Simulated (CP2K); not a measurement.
The system is ZrO2.

```xyz
6
Lattice="4.8677 0.0000 0.0000 0.0000 4.8677 0.0000 0.0000 0.0000 3.2588" Properties=species:S:1:pos:R:3 pbc="T T T"
Zr    2.4339    2.4339    1.6294
Zr    0.0000    0.0000    0.0000
O     1.4876    3.3801    0.0000
O     3.9214    3.9214    1.6294
O     0.9463    0.9463    1.6294
O     3.3801    1.4876    0.0000
```

Measurements of this composition are mostly on another form, of space group No. 14.

Base run:

```yaml
Program: CP2K 2026.2
Functional: PBEsol
Potentials_or_basis: POTENTIAL_UZH Zr GTH-PBE-q12, O GTH-PBE-q6; DZVP-MOLOPT-PBE-GTH basis
Density_cutoff: 11565 eV
k_mesh: 6 × 6 × 8
Occupations: fermi-dirac, width 0.05 eV
Spin: no spin polarisation
```

Its results: band gap on the k mesh 3.51 eV, indirect (least direct gap 3.52 eV); pressure 0.1 GPa; largest force 0.070 eV/Å.

Q: After a change of settings the same cell gave: band gap on the k mesh 3.75 eV, indirect (least direct gap 3.79 eV); pressure -25.9 GPa; largest force 0.676 eV/Å. Which change was it?
A. functional from PBEsol to BLYP
B. functional from PBEsol to LDA
C. functional from PBEsol to OLYP
D. functional from PBEsol to HLE16

A: D.

Caveats: the potentials were made for another functional, which shifts forces and pressure; the basis of atomic orbitals isn't converged, which shifts pressures, moduli and gaps; the potentials were made for a functional far from this one (some runs).

Runs at the PBE level aren't shown here.

Time and hardware: 6 timed runs behind this (inputs of 6 atoms) took 74 s to 3.4 min of wall time each (median 77 s), on one thread of Arm Neoverse V1. Of these: OLYP single point, 74 s; BLYP single point, 75 s; LDA band structure, 76 s; PBEsol band structure, 78 s; HLE16 single point, 97 s. The times give a sense of scale, and aren't a controlled comparison. The hosts were shared with other jobs, which can slow a run.
